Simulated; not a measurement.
Crystal: CaGe2Pd2.

```
Pd Ge Ca
1.0
    -2.15458    2.15458    5.05605
     2.15458   -2.15458    5.05605
     2.15458    2.15458   -5.05605
Pd Ge Ca
2 2 1
Direct
  0.25000 0.75000 0.50000
  0.75000 0.25000 0.50000
  0.62379 0.62379 0.00000
  0.37621 0.37621 0.00000
  0.00000 0.00000 0.00000
```

The cell is a database's computed one.

- Program: an electronic-structure code
- Task: relaxation of cell and atoms
- Functional: RPBE
- Potentials or basis: built-in PAW
- Cutoff: 420 eV (not typed: the program's choice for these potentials)
- k mesh: 9 × 9 × 9
- Occupations: fermi-dirac, width 0.05 eV
- Spin: no spin polarisation

At the start: volume 18.78 Å³/atom.

Q: Where does the relaxation end?

A: It ends after 5 steps and the volume is 19.89 Å³/atom (+6.0 %); space group I4/mmm (No. 139, to 0.05 Å).

Step by step:
| step | energy change (eV) | largest force (eV/Å) | volume (Å³) |
| --- | --- | --- | --- |
| 1 | 0.0000 | 0.1809 | 93.89 |
| 2 | -0.0834 | 0.1044 | 99.65 |
| 3 | -0.0845 | 0.0409 | 99.45 |
| 4 | -0.0847 | 0.0000 | 99.47 |
| 5 | -0.0861 | 0.0002 | 99.47 |

Final structure:
```
Pd Ge Ca
1.0
    -2.20376    2.20376    5.12052
     2.20376   -2.20376    5.12052
     2.20376    2.20376   -5.12052
Pd Ge Ca
2 2 1
Direct
  0.25000 0.75000 0.50000
  0.75000 0.25000 0.50000
  0.62556 0.62556 0.00000
  0.37444 0.37444 0.00000
  0.00000 0.00000 0.00000
```

Caveat: the plane-wave basis is chosen anew once the cell has moved, so the energies of steps on either side of that aren't comparable; the PAW data sets come from PBE, with cores solved anew for the run's functional, which leaves a small shift of forces and pressure.

Cost: the RPBE cell relaxation behind this (5 atoms in its input) needed 55 s on 2 threads of Arm Neoverse V1, with a peak memory of 0.6 GiB. The command was `dft run input.yaml --threads 2 --pin off --max-ram 5632MiB --backend cpu --events-out ev --progress --plain --runs-dir out`. The host was shared with other jobs. The program was a development build.
